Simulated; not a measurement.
## NaTiPO5 — ⁴⁷Ti nuclear quadrupole resonance

Cell: a computed structure from the Materials Project (it need not be an observed phase).

Space group Pnma (No. 62); a = 7.4963, b = 6.5478, c = 7.8170 Å.

| site | Wyckoff | site symmetry | x | y | z |
| --- | --- | --- | --- | --- | --- |
| Na | 4a | -1 | 0.0000 | 0.0000 | 0.0000 |
| Ti | 4c | .m. | 0.1649 | 0.2500 | 0.2850 |
| P | 4c | .m. | 0.1253 | 0.7500 | 0.3923 |
| O13 | 4c | .m. | 0.0536 | 0.2500 | 0.5074 |
| O14 | 4c | .m. | 0.1077 | 0.7500 | 0.8286 |
| O15 | 8d | 1 | 0.1353 | 0.5589 | 0.2759 |
| O17 | 4c | .m. | 0.2143 | 0.2500 | 0.0207 |

One atom of each set is listed.

The numbers come from a DFT calculation (PBE, plane waves and PAW, scalar-relativistic, 420 eV cutoff, Γ-centred 3×3×3 k-points, Fermi–Dirac smearing 0.02 eV).

⁴⁷Ti: I = 5/2, Q = 302.0 mb (year-2017 value). Static lattice, zero field.

(1) Predict the zero-field ⁴⁷Ti lines of each site.

(2) And for Ti-49 (I = 7/2, Q = 247.0 mb) on Ti?

Results:

(1) For I = 5/2 and η = 0 the lines are 3|C_Q|/20 and twice that; η pulls their ratio below 2.

```json
{"site": "Ti", "atoms": "4", "V_zz (10²¹ V/m²)": "-6.59", "C_Q (MHz)": "-48.1", "η": "0.02", "line frequencies (MHz)": "7.22, 14.4"}
```

(2) C_Q scales with Q to -39.3 MHz, with lines at 2.81, 5.62, 8.43 MHz.

The largest force is 0.3 eV/Å, so the atoms aren't at the calculated equilibrium and relaxing them would move these values.

The run took 20 s of wall time (20 s of CPU time) and 1 GiB at its peak, on 1 thread of AMD EPYC 9R45 (Zen 5) (x86_64; 90 cores open to the job, memory cap 2.5 GiB, no GPU), a shared host with a load of 0.5 a core.
